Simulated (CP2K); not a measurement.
# BW in CP2K: the effect of functional

BW:

```
W B
1.0
     4.52618    0.00000    0.00000
    -3.42182    2.96268    0.00000
     0.00000    0.00000    3.09513
W B
2 2
Cartesian
  -2.2724 2.5342 0.7738
  3.3768 0.4284 2.3213
  0.0672 1.6621 0.7738
  1.0372 1.3005 2.3213
```

The cell comes from a database or a generator and needn't be the stable form of this composition.

Alike in all runs:

- Program: CP2K 2026.2
- Potentials or basis: POTENTIAL_UZH W GTH-PBE-q14, B GTH-PBE-q3; TZVP-MOLOPT-PBE-GTH basis
- Density cutoff: 9184 eV
- k mesh: 9 × 9 × 9
- Occupations: fermi-dirac, width 0.05 eV
- Spin: no spin polarisation

```csv
functional,pressure (GPa),largest force (eV/Å)
PBE,1.2,0.03
LDA,-6.7,0.10
PBEsol,-4.4,0.08
PW91,2.3,0.05
BLYP,12.4,0.13
OLYP,-7.3,0.08
M06-L,?,?
```

Q: What does the run with functional M06-L give?

A: Pressure -3.9 GPa; largest force 0.17 eV/Å.

Caveats: the basis of atomic orbitals isn't converged, which shifts pressures, moduli and gaps; the potentials were made for another functional, which shifts forces and pressure (some runs).

Timing: 7 timed runs behind this (inputs of 4 atoms) took 2.9 to 7.1 min of wall time each (median 3.2 min), on one thread of Arm Neoverse V1. For example: LDA band structure, 2.9 min; M06-L band structure, 7.1 min. This isn't a like-for-like benchmark. The hosts were shared with other jobs, which can slow a run.
